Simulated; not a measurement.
Crystal: Mg3Sb2.

```
Sb Mg
1.0
     4.58200    0.00000    0.00000
    -2.29100    3.96813    0.00000
     0.00000    0.00000    7.24400
Sb Mg
2 3
Direct
  0.66667 0.33333 0.76500
  0.33333 0.66667 0.23500
  0.00000 0.00000 0.00000
  0.66667 0.33333 0.37000
  0.33333 0.66667 0.63000
```

Base run:

| Property | Result |
| --- | --- |
| Program | unnamed code |
| Functional | PBEsol |
| Potentials or basis | all-electron LAPW, scalar-relativistic |
| Cutoff | 181 eV |
| Density cutoff | 723 eV |
| Basis error allowed | 0.002 eV/atom |
| k mesh | 7 × 7 × 4 |
| Occupations | fermi-dirac, width 0.05 eV |
| Spin | no spin polarisation |

Its results: band gap on the k mesh 0.36 eV, indirect (least direct gap 1.11 eV); pressure -0.5 GPa; largest force 0.450 eV/Å.

**Question.** After a change of settings the same cell gave: band gap on the k mesh 0.30 eV, indirect (least direct gap 1.02 eV); pressure -1.9 GPa; largest force 0.348 eV/Å. Which change was it?
A. functional from PBEsol to PBE; basis error allowed from 0.002 eV/atom to 0.001 eV/atom
B. basis error allowed from 0.002 eV/atom to 0.001 eV/atom
C. functional from PBEsol to LDA
D. functional from PBEsol to r2SCAN

**Answer.** C.

LDA binds more tightly than PBEsol, so the same cell stands under less pressure.

Caveats: spin-orbit coupling is left out, which moves the levels of the heavy elements; the mesh misses the band edges, which the band path finds closer together (some runs).

Not every run made on this cell is shown here.

Wall-clock times with 5 atoms in the input: PBE single point, 8.2 s; PBEsol single point, 8.5 s; LDA band structure, 16 s; PBEsol band structure, 17 s; r2SCAN band structure, 19 s. They ran on 4 threads of various Arm Neoverse and Intel Xeon processors. The times give a sense of scale, and aren't a controlled comparison. The hosts were shared with other jobs. The program was a development build.
